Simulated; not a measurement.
GdCu₂

Method: PBE, scalar-relativistic; collinear spin; PAW, 420 eV, 8×8×8 k-mesh, Gaussian smearing of 0.05 eV; PAW files: the program's generated set soft_2.

```yaml
crystal:
  lattice:
    - [-2.17581, 3.45073, 3.68332]
    - [2.17581, -3.45073, 3.68332]
    - [2.17581, 3.45073, -3.68332]
  atoms:
    - { symbol: Cu, position: [0.88645, 0.33476, 0.55168] }
    - { symbol: Cu, position: [0.11355, 0.66524, 0.44832] }
    - { symbol: Cu, position: [0.71692, 0.66524, 0.05168] }
    - { symbol: Cu, position: [0.28308, 0.33476, 0.94832] }
    - { symbol: Gd, position: [0.70802, 0.95802, 0.75000] }
    - { symbol: Gd, position: [0.29198, 0.04198, 0.25000] }
```

The chain of runs began from a structure of the Materials Project database, expanded in volume; all values here are this work's own. Such entries can be computed or ordered models and not known phases.

Magnetic state: ferromagnetic, site spin moments Gd 6.98 μB.

The run above is the reference. The same cell was run again with other input settings; several of them aren't fit for production, so the rows show the settings' effect and aren't properties of the material.

```tsv
keys changed	outcome	ΔE (meV/atom)	P (GPa)	gap on the mesh (eV)	cell moment (μB)	largest force component (eV/Å)	SCF iterations	rough core-seconds	new warnings
none (reference)	converged	0.0	0.0	metal	14.35	0.002	–	–	–
```

ΔE is the energy with the smearing extrapolated to zero. It is left out where the change alters the Hamiltonian or the spin treatment. The varied runs start from atomic densities (corrected by the program's trained start where that serves), with the default search for lower states unless a row changes it, while the reference went on from a saved state, so a magnet may end in another state whatever the setting.

What happens with these changes: scf.lower_state_search: "light"; hamiltonian.xc: "pbe" → "revpbe"; scf.mixing.preconditioner: "kerker"?

outcome converged, P (GPa) 2.2, gap on the mesh (eV) metal, cell moment (μB) 14.35, largest force component (eV/Å) 0.030, SCF iterations 16, rough core-seconds 210.

What happens with these changes: basis.ecutwfc: 420 → "300 eV"?

outcome converged, ΔE (meV/atom) 263.1, P (GPa) 0.8, gap on the mesh (eV) metal, cell moment (μB) 14.27, largest force component (eV/Å) 0.026, SCF iterations 18, rough core-seconds 160, new warnings cutoff below recommended.

2 further runs (cut off, refused for memory, with changed atoms or starts, or in doubt) are left out.

Of the reference: Without a U the 4f levels of Gd lie too near the Fermi level, so their share of the states there, and what hangs on it, is overstated. Scalar-relativistic only: spin–orbit splittings of the heavy atoms' levels are missing. The run wasn't fully tested for a lower electronic state. Site moments are of spin, integrated over atomic spheres.
